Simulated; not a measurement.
# YN (Fm-3m): relaxation of cell and atoms with RPBE+D4

Aim: the relaxation of cell and atoms of YN with RPBE+D4.

Program: an electronic-structure code. These are calculated values, not measurements. Logs are shortened: lines on timing, memory, paths and dates and some standing lists are left out, and cuts for length are marked.

### Step 1. The crystal as given

It takes space group Fm-3m (No. 225, cubic). The conventional cell has a = 4.877 Å, b = 4.877 Å, c = 4.877 Å, α = 90.00°, β = 90.00°, γ = 90.00°. Y (site symmetry m-3m) is surrounded by 6 N at 2.44 Å. Around N (site symmetry m-3m) lie 6 Y at 2.44 Å.

### Step 2. Relaxation of cell and atoms, RPBE+D4

File input.yaml:

```yaml
crystal:
  lattice:
    - [0.0, 2.4385, 2.4385]
    - [2.4385, 0.0, 2.4385]
    - [2.4385, 2.4385, 0.0]
  atoms:
    - { symbol: "Y", position: [0.0, 0.0, 0.0] }
    - { symbol: "N", position: [0.5, 0.5, 0.5] }
hamiltonian:
  xc: rpbe
  pseudopotentials: { kind: paw }
  dispersion: d4
kpoints:
  mp_grid: { grid: [9, 9, 9] }
scf:
  occupations: { method: fermi_dirac, width: 0.05 }
output:
  forces: true
  stress: true
  eigenvalues: true
relax:
  f_tol: 0.01
  max_steps: 40
  cell: { stress_tol: 0.05 }
```

Potentials or basis: built-in PAW.

Command:

```bash
dft run input.yaml --threads 2 --pin off --max-ram 5632MiB --backend cpu --events-out ev --progress --plain --runs-dir out
```

What it wrote:

```text
Warning: RAYON_NUM_THREADS=2 ignored (pool sized by the plan → 2); use --threads N
Engine: dft, aarch64-unknown-linux-gnu
Pseudopotentials: kind: paw
Pseudopotential: Y, paw, valence charge 11, recommended cutoff 420 eV (normal), Y.paw
Pseudopotential: N, paw, valence charge 5, recommended cutoff 420 eV (normal), N.paw
Functional definition: RPBE
  parameter kappa = 0.804
  parameter beta = 0.06672455060314922
  exchange = rpbe_x(kappa = kappa, mu = beta*pi^2/3)
  correlation = pbe_c(beta = beta)
Crystal: 2 atoms, lattice volume = 29.000 Å³
Basis set: ecut = 420 eV, 537 PW (Γ), exchange–correlation on 48×48×48 points (8 copies of the dense FFT grid, shifted against one another)
Bands: 12, of which v1, the nominal top of the filled ones, is band 8 counted from 1 (7 counted from 0)
Symmetry: 48 space group operations
Space group: Fm-3m (ITA 225), of the structure as read, at distance tolerance 3.1e-5 Å
k-points: 35 of 729
Non-local potential: Y, projectors of the file, l = 0: 3, l = 1: 2, l = 2: 2, l = 3: 1
Non-local potential: N, projectors of the file, l = 0: 2, l = 1: 2, l = 2: 1
PAW form: soft (Blöchl's): semilocal exchange-correlation on the pseudo side does not see the compensation charge
PAW frozen core: Y, regenerated for the run's functional, and the local potential with it (the file was generated under x = pbe(κ = 0.804, μ = 0.2195149727645171), c = pbe(β = 0.06672455060314922))
PAW frozen core: N, regenerated for the run's functional, and the local potential with it (the file was generated under x = pbe(κ = 0.804, μ = 0.2195149727645171), c = pbe(β = 0.06672455060314922))
PAW one-centre angular grid: Y, 590 points (default); XC on 64 Gauss nodes
PAW one-centre angular grid: N, 110 points (default); XC on 64 Gauss nodes
Initial density: superposition of atomic densities (neutral atoms: chi_scale 0, normalization atom), corrected by the library's trained network
Initial wavefunctions: pseudopotential atomic-orbital guess
Functional: x = rpbe, c = pbe(β = 0.06672455060314922)
SCF iter   1: F=—  HF=-4245.407624 eV  |F-HF|=—  |Δ(HF+E_count)|=         —  Δρ=2.74e-3  dr2=1.47e-3  ethr=1.77e-3  ⟨swp⟩=5.3  Hψ=2205  notcnv=0
preconditioner: auto → none  [insulator: Δε(μ)=0.305 eV  Ē_g=17.083 eV  σ=0.050 eV  W_gap=0.91  n_scr=8 (ndim 8)  ℏωp=25.8 eV  f_vac=0.000  D(μ)=0.02/eV (n_scr^D=0)  ε∞_Penn≈3.3]
SCF iter   2: F=—  HF=-4245.407422 eV  |F-HF|=—  |Δ(HF+E_count)|=   2.02e-4  Δρ=1.33e-3  dr2=2.53e-4  ethr=9.18e-6  ⟨swp⟩=2.6  Hψ=923  notcnv=0
SCF iter   3: F=—  HF=-4245.407438 eV  |F-HF|=—  |Δ(HF+E_count)|=   1.58e-5  Δρ=1.61e-4  dr2=7.94e-6  ethr=1.58e-6  ⟨swp⟩=1.0  Hψ=423  notcnv=0
SCF iter   4: F=—  HF=-4245.407435 eV  |F-HF|=—  |Δ(HF+E_count)|=   3.14e-6  Δρ=3.24e-5  dr2=3.40e-7  ethr=4.96e-8  ⟨swp⟩=2.5  Hψ=700  notcnv=0
iter 5 did not close the SCF: its close was put off for the readings that it lacked (scf_convergence_deferred on its scf_iter line)
SCF iter   5: F=-4245.407435 eV  HF=-4245.407435 eV  |F-HF|=1.64e-8  |Δ(HF+E_count)|=   1.06e-8  Δρ=9.06e-6  dr2=2.57e-8  ethr=2.13e-9  ⟨swp⟩=2.0  Hψ=659  notcnv=0
SCF iter   6: F=-4245.407435 eV  HF=-4245.407435 eV  |F-HF|=4.89e-9  |Δ(HF+E_count)|=  5.48e-10  Δρ=4.66e-6  dr2=6.37e-9  ethr=1.60e-10  ⟨swp⟩=2.0  Hψ=1269  notcnv=0
SCF 1 converged in 6 iterations: F = -4245.407435 eV  dr2 = 6.37e-9
relax step   1: F+E_penalty+E_count = -4245.40743467 eV  Δ(F+E_penalty+E_count) = +0.000e0 eV  max|allowed force component| = 4.917e-29 eV/Å  Δτ_max = 0.0000 Å  P = -0.935 GPa  Ω = 29.000 Å³  (6 SCF iters, dr2 threshold 1.00e-7 eV, accepted)
Crystal: 2 atoms, lattice volume = 28.667 Å³
Initial density: handed on by an earlier stage of this run
Initial wavefunctions: those handed on with the density
iter 1 solved again at ethr=3.79e-6 eV; its pass at ethr=3.10e-3 eV (dr2=6.07e-4 eV) is discarded
SCF iter   1: F=—  HF=-4245.408055 eV  |F-HF|=—  |Δ(HF+E_count)|=         —  Δρ=1.30e-3  dr2=5.60e-4  ethr=3.79e-6  ⟨swp⟩=2.0  Hψ=2793  notcnv=0
preconditioner: auto → none  [insulator: Δε(μ)=0.282 eV  Ē_g=17.133 eV  σ=0.050 eV  W_gap=0.88  n_scr=8 (ndim 8)  ℏωp=25.9 eV  f_vac=0.000  D(μ)=0.03/eV (n_scr^D=0)  ε∞_Penn≈3.3]
SCF iter   2: F=—  HF=-4245.407962 eV  |F-HF|=—  |Δ(HF+E_count)|=   9.31e-5  Δρ=3.03e-4  dr2=3.51e-5  ethr=3.50e-6  ⟨swp⟩=2.2  Hψ=515  notcnv=0
SCF iter   3: F=—  HF=-4245.407958 eV  |F-HF|=—  |Δ(HF+E_count)|=   4.07e-6  Δρ=5.89e-5  dr2=8.33e-7  ethr=2.20e-7  ⟨swp⟩=2.0  Hψ=508  notcnv=0
iter 4 did not close the SCF: its close was put off for the readings that it lacked (scf_convergence_deferred on its scf_iter line)
SCF iter   4: F=-4245.407959 eV  HF=-4245.407959 eV  |F-HF|=2.08e-9  |Δ(HF+E_count)|=   4.90e-7  Δρ=5.51e-6  dr2=4.27e-9  ethr=5.21e-9  ⟨swp⟩=2.2  Hψ=553  notcnv=0
[... 13 lines left out ...]
SCF iter   4: F=-4245.408185 eV  HF=-4245.408185 eV  |F-HF|=5.58e-10  |Δ(HF+E_count)|=   1.25e-7  Δρ=2.57e-6  dr2=1.02e-9  ethr=1.29e-9  ⟨swp⟩=2.3  Hψ=585  notcnv=0
iter 5 did not close the SCF: its close was put off for the readings that it lacked (scf_convergence_deferred on its scf_iter line)
SCF iter   5: F=-4245.408185 eV  HF=-4245.408185 eV  |F-HF|=8.19e-12  |Δ(HF+E_count)|=  9.46e-10  Δρ=4.21e-7  dr2=2.15e-11  ethr=6.35e-12  ⟨swp⟩=2.1  Hψ=667  notcnv=0
SCF iter   6: F=-4245.408185 eV  HF=-4245.408185 eV  |F-HF|=0.00e0  |Δ(HF+E_count)|=  1.18e-11  Δρ=2.90e-8  dr2=1.50e-13  ethr=1.00e-12  ⟨swp⟩=1.0  Hψ=980  notcnv=0
SCF 3 converged in 6 iterations: F = -4245.408185 eV  dr2 = 1.50e-13
relax step   3: F+E_penalty+E_count = -4245.40818518 eV  Δ(F+E_penalty+E_count) = -2.267e-4 eV  max|allowed force component| = 3.116e-29 eV/Å  Δτ_max = 0.0000 Å  P = -0.008 GPa  Ω = 28.833 Å³  energy of the carried Pulay correction = +2.572e-4 eV  (6 SCF iters, dr2 threshold 2.00e-7 eV, accepted)
Initial wavefunctions: pseudopotential atomic-orbital guess (no wavefunctions were taken with the density)
iter 1 solved again at ethr=4.47e-8 eV; its pass at ethr=3.10e-3 eV (dr2=7.16e-6 eV) is discarded
SCF iter   1: F=—  HF=-4245.407986 eV  |F-HF|=—  |Δ(HF+E_count)|=         —  Δρ=1.77e-5  dr2=1.61e-8  ethr=4.47e-8  ⟨swp⟩=3.0  Hψ=3470  notcnv=0
preconditioner: auto → none  [insulator: Δε(μ)=0.277 eV  Ē_g=17.105 eV  σ=0.050 eV  W_gap=0.88  n_scr=8 (ndim 8)  ℏωp=25.9 eV  f_vac=0.000  D(μ)=0.03/eV (n_scr^D=0)  ε∞_Penn≈3.3]
SCF iter   2: F=—  HF=-4245.407984 eV  |F-HF|=—  |Δ(HF+E_count)|=   2.37e-6  Δρ=8.39e-6  dr2=2.22e-9  ethr=1.01e-10  ⟨swp⟩=2.6  Hψ=675  notcnv=0
SCF iter   3: F=—  HF=-4245.407984 eV  |F-HF|=—  |Δ(HF+E_count)|=   1.79e-8  Δρ=1.68e-6  dr2=8.86e-11  ethr=1.39e-11  ⟨swp⟩=2.0  Hψ=560  notcnv=0
iter 4 did not close the SCF: its close was put off for the readings that it lacked (scf_convergence_deferred on its scf_iter line)
SCF iter   4: F=-4245.407984 eV  HF=-4245.407984 eV  |F-HF|=5.46e-12  |Δ(HF+E_count)|=  8.29e-10  Δρ=1.31e-7  dr2=1.94e-12  ethr=1.00e-12  ⟨swp⟩=2.0  Hψ=560  notcnv=0
iter 5 did not close the SCF: its close was put off for the readings that it lacked (scf_convergence_deferred on its scf_iter line)
SCF iter   5: F=-4245.407984 eV  HF=-4245.407984 eV  |F-HF|=9.09e-13  |Δ(HF+E_count)|=  4.55e-12  Δρ=2.52e-8  dr2=5.23e-14  ethr=1.00e-12  ⟨swp⟩=1.0  Hψ=420  notcnv=0
iter 6 did not close the SCF: its close was put off for the readings that it lacked (scf_convergence_deferred on its scf_iter line)
SCF iter   6: F=-4245.407984 eV  HF=-4245.407984 eV  |F-HF|=0.00e0  |Δ(HF+E_count)|=  9.09e-13  Δρ=1.90e-9  dr2=4.94e-16  ethr=1.00e-12  ⟨swp⟩=1.0  Hψ=420  notcnv=0
iter 7 did not close the SCF: its close was put off for the readings that it lacked (scf_convergence_deferred on its scf_iter line)
SCF iter   7: F=-4245.407984 eV  HF=-4245.407984 eV  |F-HF|=9.09e-13  |Δ(HF+E_count)|=    0.00e0  Δρ=6.37e-10  dr2=1.30e-16  ethr=1.00e-12  ⟨swp⟩=1.0  Hψ=420  notcnv=0
SCF iter   8: F=-4245.407984 eV  HF=-4245.407984 eV  |F-HF|=9.09e-13  |Δ(HF+E_count)|=    0.00e0  Δρ=1.36e-10  dr2=5.38e-18  ethr=1.00e-12  ⟨swp⟩=1.1  Hψ=983  notcnv=0
SCF 4 converged in 8 iterations: F = -4245.407984 eV  dr2 = 5.38e-18
relax step   4: F+E_penalty+E_count = -4245.40798381 eV  Δ(F+E_penalty+E_count) = +2.014e-4 eV  max|allowed force component| = 2.038e-29 eV/Å  Δτ_max = 0.0000 Å  P = -0.023 GPa  Ω = 28.833 Å³  stress off target by 2.26e-2 GPa  SCF on the basis re-selected at this cell (its energy is not comparable with the rows above)  (8 SCF iters)
basis re-selected at this cell: Δ(F+E_penalty+E_count) = +2.014e-4 eV, ΔP = -0.014 GPa vs the last step (what re-selecting the basis moved, of the pressure what is left beyond the Pulay correction that the steps carried, after the strain that the cell walked since its last selection, with what the two solves' SCF thresholds leave and, on support functions, any second-order correction that the steps lacked; it is no measure of the basis error at this ecutwfc). This SCF's stress stands 2.26e-2 GPa from its target on what of the cell is left free (relax.cell.stress_tol is 5.00e-2 GPa) and its largest allowed force component is 2.04e-29 eV/Å (relax.f_tol is 1.00e-2 eV/Å): within both
SCF converged after 8 iterations
Free energy (F): -4245.407984 eV
Harris-Foulkes:  -4245.407984 eV  (|F-HF|=9.09e-13)
Internal energy: -4245.407709 eV  (E = F + TS)
E sigma→0 (E₀):  -4245.407846 eV
Entropy (-TS):   -0.000275 eV (-0.137 meV/atom)
Fermi energy:    12.396455 eV
--- Per-component energies (eV) ---
  E_band       = -45.314201
  E_kinetic    = 438.524575
  E_local      = -596.817495  (includes V_loc(G=0)·N_el)
  E_nonlocal   = 93.234440
  E_hartree    = 184.667289
  E_xc         = -236.641589
  E_vxc        = -279.074365  (∫ρ·V_xc dr)
  E_paw        = -2959.722849  (= ΣΔE_a)
  E_vpaw       = -70.516030  (= ΣTr[D̂ρ^β])
  E_aug_tail   = 0.000096  (compensation charges beyond the density's cutoff)
  E_ewald      = -1167.412833
  E_disp       = -1.149141  (pairwise vdW)
  E_core_change = -0.090203  (= ΣΔE_core)
  E_smearing   = -0.000275  (= −TS)
  E_closure    = -0.000000  (closes the sum)
  Σ components = -4245.407984   (vs F -4245.407984, Δ=0.00e0)
--- Forces (eV/Å), atoms counted from 1 ---
  atom   1  Y     -0.00000000     0.00000000    -0.00000000
  atom   2  N      0.00000000    -0.00000000    -0.00000000
  max |Σ_I F_I| component: 3.50e-29 eV/Å
--- Stress (GPa, compression-positive) ---
       -0.022583      -0.000000      -0.000000
       -0.000000      -0.022583      -0.000000
       -0.000000      -0.000000      -0.022583
  P = ⅓ Tr σ = -0.0226 GPa (-0.226 kbar)
--- Band table (eV; the first three rows and the last of 35) ---
  k-point 0: bands = ["-28.5226", "-8.1648", "-8.1648", "-8.1648", "-0.7131", "12.2750", "12.2750", "12.2750", "15.4766", "15.4766", "15.4766", "16.6161"]
  k-point 1: bands = ["-28.5080", "-8.3226", "-8.1749", "-8.1749", "-0.4975", "11.5339", "11.8602", "11.8602", "15.5709", "15.7794", "15.7794", "17.3079"]
  k-point 2: bands = ["-28.4709", "-8.6928", "-8.2003", "-8.2003", "0.0303", "10.1807", "11.0740", "11.0740", "15.8765", "16.5733", "16.5733", "18.6762"]
  k-point 34: bands = ["-28.3588", "-8.8729", "-8.7180", "-8.5332", "0.2195", "10.0120", "10.6766", "10.7854", "15.8276", "16.9960", "19.7303", "20.1502"]
--- Relaxed structure (3 steps of the walk, 3 accepted, 1 SCFs on fresh bases) ---
  F+E_penalty+E_count = -4245.40798381 eV   max|allowed force component| = 2.038e-29 eV/Å   (the final SCF, on the basis selected at the relaxed cell)
  cell:  # Å, volume = 28.8332 Å³
    - [-1.7069496310200225e-33, 2.433815781454632, 2.433815781454632]
    - [2.433815781454632, 4.840603431250813e-34, 2.433815781454632]
    - [2.433815781454632, 2.433815781454632, 7.133520846053824e-34]
  atoms:
    - { symbol: Y, position: [1.5796021688641087e-34, -2.2377697392240407e-34, -1.4479686547921222e-34] }
    - { symbol: N, position: [0.49999999999999994, 0.49999999999999994, 0.49999999999999994] }
```

Run time: 2.3 s. Hardware: 2 threads of Arm Neoverse V2, shared host; peak memory 0.29 GiB.

What came out:

```
Free energy                            : -4245.4080 eV
Relaxed volume                         : 14.42 Å³/atom
Relaxed cell                           : a = 3.442 Å, b = 3.442 Å, c = 3.442 Å, α = 60.00°, β = 60.00°, γ = 60.00°
Space group after relaxing (to 0.05 Å) : Fm-3m (No. 225)
Energy gained by relaxing              : 0.3 meV/atom
Ionic steps                            : 4
Pressure after relaxing                : 0.0 GPa
Band gap on the k mesh                 : 0.28 eV, indirect (least direct gap 0.67 eV)
```

The path:
```csv
step,energy change (eV),largest force (eV/Å),volume (Å³)
1,0.0000,0.0000,29.00
2,-0.0005,0.0000,28.67
3,-0.0008,0.0000,28.83
4,-0.0005,0.0000,28.83
```

Final structure:
```
Y N
1.0
     0.00000    2.43382    2.43382
     2.43382    0.00000    2.43382
     2.43382    2.43382    0.00000
Y N
1 1
Direct
  0.00000 0.00000 0.00000
  0.50000 0.50000 0.50000
```

Levels at points of the mesh, in eV from the valence-band top:
```csv
k point,band 6,band 7,band 8,band 9,band 10,band 11
"(0.00, 0.00, 0.00)",0.00,0.00,0.00,3.20,3.20,3.20
```

Caveat: odd divisions of the mesh miss points on the zone boundary, where band edges often lie, so the gap on the mesh can be too wide; the plane-wave basis is chosen anew once the cell has moved, so the energies of steps on either side of that aren't comparable; the PAW data sets come from PBE, with cores solved anew for the run's functional, which leaves a small shift of forces and pressure. A k mesh can miss the band edges.
